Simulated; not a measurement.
The system is LaGe3Rh.

```
La Rh Ge
1.0
    -2.21609    2.21609    5.05065
     2.21609   -2.21609    5.05065
     2.21609    2.21609   -5.05065
La Rh Ge
1 1 3
Direct
  0.57868 0.57868 0.00000
  0.23888 0.23888 0.00000
  0.00038 0.00038 0.00000
  0.84193 0.34193 0.50000
  0.34193 0.84193 0.50000
```

The cell is a database's computed one.

- Program: an electronic-structure code
- Task: relaxation of cell and atoms
- Functional: BLYP
- Potentials or basis: built-in PAW
- Cutoff: 420 eV (not typed: the program's choice for these potentials)
- k mesh: 7 × 7 × 7
- Occupations: fermi-dirac, width 0.05 eV
- Spin: no spin polarisation

At the start: volume 19.84 Å³/atom.

**Question.** How do energy, volume and symmetry change on relaxing?

**Answer.** It ends after 7 steps and the volume is 21.56 Å³/atom (+8.6 %); space group I4mm (No. 107, to 0.05 Å).

The path:
```tsv
step	energy change (eV)	largest force (eV/Å)	volume (Å³)
1	0.0000	0.1856	99.22
2	-0.1749	0.1283	110.68
3	-0.1970	0.0327	108.13
4	-0.1977	0.0055	107.71
5	-0.1999	0.0062	107.71
6	-0.1999	0.0011	107.78
7	-0.1999	0.0011	107.78
```

Final structure:
```
La Rh Ge
1.0
    -2.28261    2.28261    5.17145
     2.28261   -2.28261    5.17145
     2.28261    2.28261   -5.17145
La Rh Ge
1 1 3
Cartesian
  0.0000 0.0000 5.9696
  0.0000 0.0000 2.4832
  0.0000 0.0000 0.0265
  0.0000 2.2826 3.5268
  2.2826 0.0000 3.5268
```

Caveat: the plane-wave basis is chosen anew once the cell has moved, so the energies of steps on either side of that aren't comparable; the PAW data sets come from PBE, with cores solved anew for the run's functional, which leaves a small shift of forces and pressure.

Time and hardware: the BLYP cell relaxation behind this (5 atoms in its input) took 81 s of wall time on 2 threads of Arm Neoverse V2, with a peak memory of 0.52 GiB. The command was `dft run input.yaml --threads 2 --pin off --max-ram 5632MiB --backend cpu --events-out ev --progress --plain --runs-dir out`. The host was shared, so the time is rough. The program was a development build.
